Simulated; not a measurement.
Input of a run:

The input input.yaml:

```yaml
crystal:
  lattice:
    - [-1.8135, 1.8135, 3.7275]
    - [1.8135, -1.8135, 3.7275]
    - [1.8135, 1.8135, -3.7275]
  atoms:
    - { symbol: Ta, position: [0.0, 0.0, 0.0] }
    - { symbol: Ni, position: [0.5, 0.5, 0.0], spin: 1.0 }
    - { symbol: Ni, position: [0.25, 0.75, 0.5], spin: 1.0 }
    - { symbol: Ni, position: [0.75, 0.25, 0.5], spin: 1.0 }
kpoints:
  mp_grid: { grid: [10, 10, 10] }
  band_path:
    path:
      - [0.0, 0.0, 0.0]
      - [0.5, -0.5, 0.0]
      - [0.5, -0.5, 0.1183504245]
      - [0.3091752122, -0.3091752122, 0.3091752122]
      - [0.0, 0.0, 0.0]
      - [0.5, 0.5, -0.5]
      - [0.6908247878, 0.3091752122, -0.3091752122]
      - [0.5, 0.0, 0.0]
    npoints: 8
scf:
  occupations: { method: fermi_dirac, width: 0.05 }
hamiltonian:
  xc: pbesol
  pseudopotentials: { kind: all_electron, lapw: { basis_error: 0.002 } }
magnetization:
  spin_polarized: true
output:
  forces: true
  stress: true
  eigenvalues: true
```

Potentials or basis: all-electron LAPW, scalar-relativistic.

Command:

```console
$ dft run input.yaml --threads 4 --pin off --max-ram 12288MiB --backend cpu --events-out ev --progress --plain --runs-dir out
```

(1) Estimate the net moment.

(2) Estimate the absolute moment.

(3) What does it give for the pressure?

Results:

(1) 0.00 μB per cell.

(2) 0.00 μB per cell.

(3) -6.7 GPa.

Caveat: spin-orbit coupling is left out, which moves the levels of the heavy elements; the starting moments weren't kept.

Run time: the PBEsol band structure behind this (4 atoms in its input) took 4.1 min on 4 threads of Intel Xeon at 2.5 GHz (Skylake/Cascade Lake), with a peak memory of 1.5 GiB. The host was shared, so the time is rough. The program was a development build.
